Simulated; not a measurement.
## Point defect: O interstitial in SiO2

The calculation used DFT PBE, scalar-relativistic, plane waves, PAW. Run with 420 eV cutoff, 2×2×2 k-mesh, shifted by half a step, Gaussian smearing of 0.01 eV, collinear spin in charge -1 alone.

Host crystal, relaxed:

```xyz
9
Lattice="5.0200 0.0000 0.0000 -2.5100 4.3475 0.0000 0.0000 0.0000 5.5095" Properties=species:S:1:pos:R:3 pbc="T T T"
Si    1.3139    2.2758    0.0000
Si   -1.1961    2.0717    3.6730
Si    2.3922    0.0000    1.8365
O     0.2436    1.8019    4.3777
O     0.8277    3.6576    0.7047
O    -1.0714    3.2356    2.5412
O     1.4386    1.1119    1.1318
O     3.3378    0.6899    2.9683
O     2.7537    2.5456    4.8048
```

Supercell of 27 atoms, rows in host cell vectors: 1 1 -1; 0 -1 -1; -1 0 -1. Atoms relax at the host's cell from a start displaced at random by 0.06 Å near the defect, so other minima may exist. The cell is small, so energies carry finite-size errors of tenths of an eV. The host's Kohn–Sham gap is 5.68 eV. Atoms are taken from and returned to the elements' standard states.

Defect: O interstitial at (0.000, 0.875, 0.167) of the host cell.

(1) What is the formation energy of the neutral defect?

(2) Does the neutral defect carry a moment, and how do its surroundings relax?

Results:

(1) 2.20 eV.

(2) The neutral run had no spin polarisation, so a moment wasn't tested. The nearest neighbours before are 2 O at 2.01 Å, 2 O at 2.06 Å, 2 Si at 2.34 Å; after relaxation the atoms near the site are 1 O at 1.46 Å, 1 Si at 1.67 Å, 1 O at 2.52 Å, 1 Si at 2.64 Å, 1 O at 2.65 Å, 1 O at 2.78 Å; the largest move is 1.33 Å.

Timing: 6 of the runs behind this (inputs of 2 to 28 atoms) took 1.4 to 49 s of wall time each (median 30 s), on 1 to 4 threads of AMD EPYC 9R45 (Zen 5) or Intel Xeon Platinum 8259CL (Skylake/Cascade Lake), where recorded. Among them: PBE single point (27 atoms), 3.3 s on 4 threads; PBE relaxation (3 runs, 28 atoms), 27 to 49 s each on 4 threads. This isn't a like-for-like benchmark. Some machines were shared, so the times are rough. The program was a development build.
